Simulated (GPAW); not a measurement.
Here is a GPAW 26.7.0 calculation.

The input run.py:

```python
from ase.dft.bandgap import bandgap
from ase.io import read, write
from ase.units import GPa
from gpaw import GPAW, PW

atoms = read('POSCAR')

calc = GPAW(mode=PW(600),
            xc='PBE',
            kpts={'size': (9, 9, 5), 'gamma': True},
            occupations={'name': 'methfessel-paxton', 'order': 0, 'width': 0.028999999999999998},
            nbands=24,
            convergence={'density': 1e-05, 'energy': 1e-05},
            maxiter=150,
            txt='gpaw.txt')
atoms.calc = calc
energy = atoms.get_potential_energy()
forces = atoms.get_forces()
stress = atoms.get_stress()
calc.write('gs.gpw')
write('result.traj', atoms)
print(f'Energy: {energy:.6f} eV')
print('Forces (eV/A):')
print(forces.round(4))
print('Stress (GPa):', (stress / GPa).round(3))
print('Fermi level:', round(calc.get_fermi_level(), 4), 'eV')
print(f'Gap: {bandgap(calc)[0]:.4f} eV, direct: {bandgap(calc, direct=True)[0]:.4f} eV')
```

POSCAR

```
TiSe2
1.0
    3.5360000000      0.0000000000      0.0000000000
   -1.7680000000      3.0622658278      0.0000000000
    0.0000000000      0.0000000000      6.0040000000
Se Ti
2 1
Direct
    0.6666666667      0.3333333333      0.7448000000
    0.3333333333      0.6666666667      0.2552000000
    0.0000000000      0.0000000000      0.0000000000
```

Potentials or basis: GPAW PAW data sets (gpaw-data 1.2.1), pw.

Command:

```bash
$ OMP_NUM_THREADS=1 python run.py
```

Q: Estimate the pressure.

A: 1.4 GPa.

Q: What does it give for the band gap on the k mesh?

A: None (metal or under the smearing width).

Q: Estimate the largest force.

A: 0.101 eV/Å.

Forces on the atoms (eV/Å):
```
Se   0.000  0.000 -0.101
Se   0.000  0.000  0.101
Ti   0.000  0.000  0.000
```

Caveat: this functional lacks dispersion, which binds the layers, so the pressure and a relaxed spacing across them are unreliable.

Cost: the PBE single point behind this (3 atoms in its input) took 35 s of wall time on one thread of Arm Neoverse V2. The host was shared, so the time is rough.
